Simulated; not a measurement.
The system is GdIn3.

```
CELL_PARAMETERS angstrom
4.63934 0.00000 0.00000
0.00000 4.63934 0.00000
0.00000 0.00000 4.63934
ATOMIC_POSITIONS crystal
Gd 0.00000 0.00000 0.00000
In 0.50000 0.50000 0.00000
In 0.00000 0.50000 0.50000
In 0.50000 0.00000 0.50000
```

The cell comes from a database or a generator and needn't be the stable form of this composition.

| Property | Result |
| --- | --- |
| Program | unnamed code |
| Task | relaxation of cell and atoms |
| Functional | PBE |
| Dispersion | D3(BJ) |
| Potentials or basis | built-in PAW |
| Cutoff | 420 eV (not typed: the program's choice for these potentials) |
| k mesh | 5 × 5 × 5 |
| Occupations | fermi-dirac, width 0.05 eV |
| Spin | collinear spin, ferromagnetic start |
| Starting moments | [7.0, 0.0, 0.0, 0.0] μB |

At the start: volume 24.96 Å³/atom.

Question: Where does the relaxation end?

Answer: It ends after 4 steps and the volume is 24.26 Å³/atom (-2.8 %); space group Pm-3m (No. 221, to 0.05 Å); moment 6.90 μB per cell.

The path:
| step | energy change (eV) | largest force (eV/Å) | volume (Å³) |
| --- | --- | --- | --- |
| 1 | 0.0000 | 0.0000 | 99.85 |
| 2 | -0.0138 | 0.0000 | 95.87 |
| 3 | -0.0158 | 0.0000 | 97.03 |
| 4 | -0.0150 | 0.0000 | 97.03 |

Final structure:
```
Gd In
1.0
     4.59523    0.00000    0.00000
     0.00000    4.59523    0.00000
     0.00000    0.00000    4.59523
Gd In
1 3
Direct
  0.00000 0.00000 0.00000
  0.50000 0.50000 0.00000
  0.00000 0.50000 0.50000
  0.50000 0.00000 0.50000
```

Caveat: the plane-wave basis is chosen anew once the cell has moved, so the energies of steps on either side of that aren't comparable; without U or exact exchange the f levels are misplaced, which can shift volumes; pairwise dispersion overbinds metals, which lowers pressure and volume.

Time and hardware: the PBE+D3(BJ) cell relaxation behind this (4 atoms in its input) needed 12 s of wall time on 2 threads of Arm Neoverse V2, with a peak memory of 0.41 GiB. Launch command: `dft run input.yaml --threads 2 --pin off --max-ram 5632MiB --backend cpu --events-out ev --progress --plain --runs-dir out`. The host was shared with other jobs. The program was a development build.
